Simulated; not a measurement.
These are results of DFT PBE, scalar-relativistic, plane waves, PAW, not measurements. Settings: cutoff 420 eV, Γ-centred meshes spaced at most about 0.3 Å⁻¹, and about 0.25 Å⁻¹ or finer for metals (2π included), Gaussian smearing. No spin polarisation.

All energies are static (0 K, no zero-point motion).

Task: Order these relaxed structures of CaCd2P2 by energy, lowest first, with the energy over the lowest of them.
A.

```
Ca Cd P
1.0
     4.40762    0.00000    0.00000
     0.00000    4.40762    0.00000
     0.00000    0.00000    6.79402
Ca Cd P
1 2 2
Direct
  0.00000 0.00000 0.00000
  0.00000 0.00000 0.50000
  0.50000 0.50000 0.50000
  0.50000 0.00000 0.73093
  0.00000 0.50000 0.26907
```

B.

```
Ca Cd P
1.0
    -2.06824    2.06824    6.58992
     2.06824   -2.06824    6.58992
     2.06824    2.06824   -6.58992
Ca Cd P
1 2 2
Direct
  0.00000 0.00000 0.00000
  0.25000 0.75000 0.50000
  0.75000 0.25000 0.50000
  0.61387 0.61387 0.00000
  0.38613 0.38613 0.00000
```

Result: A (0 meV/atom), B (83 meV/atom). Forms: A P-4m2; B ThCr2Si2 type, I4/mmm. Counting P atoms around Ca and Cd (those within 1.25 times the shortest such distance or 1.15 times the sum of covalent radii, 1.27 where that leaves under three): A has Ca 4, Cd 4; B has Ca 8, Cd 4. Both come from invented guesses. The lowest form computed isn't among them: it has space group P-3m1 (No. 164), 22.7 Å³/atom, is reached from a cell as deposited in COD and lies 159 meV/atom below the best shown.

Cells relaxed within their symmetry can be saddle points. Some types were kept out of the candidates beforehand, so the set may lack a known form.
